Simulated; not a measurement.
# ZnS (P6_3mc), symmetry broken, then relaxed

Level of theory: DFT PBE, scalar-relativistic, plane waves, PAW. Settings: plane waves to 420 eV, k-mesh 6×6×4 (Γ-centred), Gaussian smearing 0.05 eV. No spin polarisation. Energies are free energies at this smearing, counted from the undisturbed cell; pressure is positive in compression.

The starting cell (relaxed at this level):

```yaml
crystal:
  lattice:
    - [3.84549, 0.00000, 0.00000]
    - [-1.92275, 3.33029, 0.00000]
    - [0.00000, 0.00000, 6.30533]
  atoms:
    - { symbol: Zn, position: [0.33333, 0.66667, 0.00522] }
    - { symbol: Zn, position: [0.66667, 0.33333, 0.50522] }
    - { symbol: S, position: [0.33333, 0.66667, 0.37978] }
    - { symbol: S, position: [0.66667, 0.33333, 0.87978] }
```

The atoms are displaced (Å, in the unstrained cell):

```csv
atom,ux,uy,uz
Zn1,-0.010,0.003,-0.002
Zn2,0.006,0.016,-0.008
S3,0.002,-0.015,0.010
S4,0.003,-0.004,0.000
```

The cell is strained by (0.0325, -0.0150, -0.0175, 0.0783, -0.0369, 0.0319) (xx, yy, zz, yz, xz, xy; engineering shear). The atoms are then relaxed in that fixed cell.

Q: How much of the energy do the atoms recover?

A: The disturbance cost 32.0 meV/atom, and 21.5 meV/atom remain in the strained cell. The final space group reads P1 (tolerance 0.05 Å).

Final structure:

```
Zn S
1.0
     3.97044    0.06131   -0.07104
    -1.93212    3.24966    0.16587
    -0.11648    0.24680    6.19511
Zn S
2 2
Direct
  0.33518 0.66257 0.00328
  0.66331 0.32373 0.50325
  0.31854 0.65846 0.38218
  0.68297 0.35525 0.88129
```

The relaxation, step by step (energy from the first step):

```csv
step,ΔE (meV/atom),largest force component (eV/Å),pressure (GPa)
1,0.0,0.648,n/a
2,-6.2,0.396,n/a
3,-10.5,0.008,n/a
4,-10.5,0.008,n/a
```

Frames along the relaxation (Å, eV/Å):

```xyz
4
Lattice="3.970 0.061 -0.071 -1.932 3.250 0.166 -0.116 0.247 6.195" Properties=species:S:1:pos:R:3:forces:R:3 pbc="T T T" step=1
Zn    0.024    2.191    0.118    0.023   -0.567   -0.057
Zn    1.950    1.264    3.131    0.256   -0.208   -0.082
S    -0.008    2.266    2.449   -0.320    0.127    0.052
S     1.904    1.337    5.458    0.041    0.648    0.087
4
Lattice="3.970 0.061 -0.071 -1.932 3.250 0.166 -0.116 0.247 6.195" Properties=species:S:1:pos:R:3:forces:R:3 pbc="T T T" step=2
Zn    0.039    2.193    0.113    0.025   -0.356   -0.049
Zn    1.943    1.242    3.130    0.163   -0.147   -0.065
S    -0.030    2.253    2.449   -0.192    0.107    0.052
S     1.918    1.371    5.463    0.004    0.396    0.062
4
Lattice="3.970 0.061 -0.071 -1.932 3.250 0.166 -0.116 0.247 6.195" Properties=species:S:1:pos:R:3:forces:R:3 pbc="T T T" step=3
Zn    0.050    2.174    0.106    0.001   -0.003   -0.008
Zn    1.950    1.217    3.124    0.001   -0.003    0.002
S    -0.052    2.254    2.454   -0.006   -0.001    0.005
S     1.923    1.414    5.470    0.003    0.007    0.001
4
Lattice="3.970 0.061 -0.071 -1.932 3.250 0.166 -0.116 0.247 6.195" Properties=species:S:1:pos:R:3:forces:R:3 pbc="T T T" step=4
Zn    0.050    2.174    0.106    0.001   -0.003   -0.008
Zn    1.950    1.217    3.124    0.001   -0.003    0.002
S    -0.052    2.254    2.454   -0.006   -0.001    0.005
S     1.923    1.414    5.470    0.003    0.007    0.001
```

Wall times with 4 atoms in the input, where recorded: PBE single point (2 runs), 1.7 to 3.5 s each; PBE relaxation, 15 s. They ran on 4 threads of AMD EPYC 7R43 (Zen 3). Launch command: `dft run input.yaml --threads 4 --pin off --max-ram 9216MiB --backend cpu --events-out ev --progress --plain --runs-dir out`. The times give a sense of scale, and aren't a controlled comparison. The hosts were shared, and the program was a development build.
